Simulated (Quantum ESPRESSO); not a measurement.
**MnPt under changes of volume**

One of the cells (14.656 Å³/atom); the others are scaled copies at fixed shape and fractional positions:

```xyz
2
Lattice="2.8300 0.0000 0.0000 0.0000 2.8300 0.0000 0.0000 0.0000 3.6600" Properties=species:S:1:pos:R:3 pbc="T T T"
Pt    1.4150    1.4150    1.8300
Mn    0.0000    0.0000    0.0000
```

```yaml
Program: Quantum ESPRESSO 7.5
Functional: PBE
Potentials_or_basis: SSSP 1.3 efficiency PBE
Cutoff: 884 eV
Density_cutoff: 10612 eV
k_mesh: 9 × 9 × 7
Occupations: fermi-dirac, width 0.05 eV
Spin: collinear spin, ferromagnetic start
Starting_moments: "[0.0, 4.0] μB"
```

| volume (Å³/atom) | energy over the lowest point (meV/atom) | pressure (GPa) | moment (μB per cell) |
| --- | --- | --- | --- |
| 13.777 | 61.50 | 16.4 | 3.98 |
| 14.070 | 35.20 | 11.8 | 4.04 |
| 14.363 | ? | ? | ? |
| 14.656 | 5.44 | 4.2 | 4.19 |
| 14.949 | 0.00 | 1.0 | 4.25 |
| 15.243 | 0.21 | -2.0 | 4.30 |
| 15.536 | 5.68 | -4.8 | 4.33 |

Q: What does the run at 14.363 Å³/atom give?

A: Energy over the lowest point 16.98 meV/atom; pressure 7.8 GPa; moment 4.11 μB per cell.

Worked out: A Birch-Murnaghan fit of order 3 (a polynomial in V^(-2/3)) to the other rows has its minimum at 15.08 Å³/atom with B0 = V·E''(V) = 150 GPa and B' = 4.5 at fixed shape and positions, which overstates the stiffness. It gives 16.84 meV/atom at 14.363 Å³/atom, against the run's 16.98, and -dE/dV = 8.1 GPa, against 7.8. A parabola through the other rows of the moment, of slope 0.234 μB per Å³/atom there, gives 4.13 μB, against the run's 4.11.

Energies are extrapolated to zero smearing.

Time and hardware: 7 timed runs behind this (PBE single point; inputs of 2 atoms) took 3.2 to 3.5 min of wall time each (median 3.3 min), on 2 threads of Arm Neoverse V2. Launch command: `OMP_NUM_THREADS=2 pw.x -in pw.in > pw.out`. The hosts were shared with other jobs, which can slow a run.
